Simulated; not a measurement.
Debugging a comparison of functionals at one structure of PbS, space group P-6m2 (unnamed code through its Python package).

Contents of `pbs.cif`:
```cif
data_PbS
_cell_length_a 4.089698
_cell_length_b 4.089698
_cell_length_c 3.788167
_cell_angle_alpha 90.00000
_cell_angle_beta 90.00000
_cell_angle_gamma 120.00000
_symmetry_space_group_name_H-M 'P 1'
_symmetry_Int_Tables_number 1
loop_
_symmetry_equiv_pos_as_xyz
'x, y, z'
loop_
_atom_site_label
_atom_site_type_symbol
_atom_site_fract_x
_atom_site_fract_y
_atom_site_fract_z
Pb1 Pb    0.000000    0.000000    0.000000
S2 S    0.666667    0.333333    0.500000
```

The cells in order, each with its output:

In [1]:
```python
import csv
import warnings

import dft as az
from ase.io import read

warnings.simplefilter('ignore', az.DeckWarning)
```

In [2]:
```python
atoms = read('pbs.cif')
structure = az.Crystal.from_ase(atoms)
```

In [3]:
```python
job = (
    structure.calculation()
    .pseudopotentials('paw')
    .basis(650)
    .occupations('Fixed')
    .kpoints(mesh=(6, 6, 6))
    .stress()
)
```

In [4]:
```python
rows = []
for value in ['blyp', 'pbesol', 'lda']:
    r = job.functional(value).run(threads=1, backend='cpu').report
    rows.append((value, r['free_energy_ev'] / len(r['lattice']['sites']), r['n_iterations'], sum(r['stress_gpa'][i][i] for i in range(3)) / 3, r['n_kpoints']))
```
```text
RunWarning: iter 1: σ=0 fill of 10 bands saw a band overlap (occupied 7.9967 eV > unoccupied 7.7931 eV) — on an unconverged iterate often a transient of an unconverged empty band; one that stands at the close is told there (band_overlap_at_count); if the run fails to converge, the spectrum is likely genuinely metallic at σ=0 — use a smearing of finite width or the tetrahedron method (which not [...]
RunWarning: the bands overlap at the fill by count (10 filled at each k-point of a channel): the highest filled level, 8.157478 eV at k-index 24, stands 0.3591 eV over the lowest empty one, 7.798412 eV at k-index 27, so that a fill of the lowest levels lies lower and no gap is reported. A metal, or a carrier in a host's bands, wants a smearing of finite width or the tetrahedron method [...]
```

In [5]:
```python
with open('xc.csv', 'w', newline='') as handle:
    writer = csv.writer(handle)
    writer.writerow(['functional', 'F/atom (eV)', 'iterations', 'P (GPa)', 'k-points'])
    writer.writerows([round(v, 5) if isinstance(v, float) else v for v in row] for row in rows)
print(open('xc.csv').read())
```
```text
functional,F/atom (eV),iterations,P (GPa),k-points
blyp,-6421.10157,6,3.40645,28
pbesol,-6320.32438,7,-2.65775,28
lda,-6236.3153,6,-4.23407,28
```

The session ran to its end, but the result can't be trusted. Why?

The fault: fixed occupations, though the bands overlap at this level of theory. The correction:

```diff
--- before
+++ after
@@
     .basis(650)
-    .occupations('Fixed')
+    .occupations('fermi_dirac', width=0.05)
     .kpoints(mesh=(6, 6, 6))
```

The cells in order, each with its output:

(earlier cells as before)

In [3]:
```python
job = (
    structure.calculation()
    .pseudopotentials('paw')
    .basis(650)
    .occupations('fermi_dirac', width=0.05)
    .kpoints(mesh=(6, 6, 6))
    .stress()
)
```

In [4]:
```python
rows = []
for value in ['blyp', 'pbesol', 'lda']:
    r = job.functional(value).run(threads=1, backend='cpu').report
    rows.append((value, r['free_energy_ev'] / len(r['lattice']['sites']), r['n_iterations'], sum(r['stress_gpa'][i][i] for i in range(3)) / 3, r['n_kpoints']))
```

In [5]:
```python
with open('xc.csv', 'w', newline='') as handle:
    writer = csv.writer(handle)
    writer.writerow(['functional', 'F/atom (eV)', 'iterations', 'P (GPa)', 'k-points'])
    writer.writerows([round(v, 5) if isinstance(v, float) else v for v in row] for row in rows)
print(open('xc.csv').read())
```
```text
functional,F/atom (eV),iterations,P (GPa),k-points
blyp,-6421.10501,6,3.14542,28
pbesol,-6320.32963,6,-2.94321,28
lda,-6236.32089,6,-4.5126,28
```

Reading the output:
- BLYP can be off by several per cent in the lattices of metals, and by several GPa in the pressure at a fixed cell.
- The mesh is modest for a metal, so energies can be off by several to tens of meV an atom and pressures by half a GPa or more; differences at equal mesh fare better.
- Pressure is positive in compression.
- Spin-orbit coupling, which matters for elements this heavy, is left out.
- This cell is a computed structure, which may not be the phase found in nature.
- Total energies of different functionals can't be compared; pressures, moments and gaps at this one structure can.
- Finished in 8.8 s on 1 thread of AMD EPYC 7R32 (Zen 2) (shared host), peak memory 0.51 GiB.
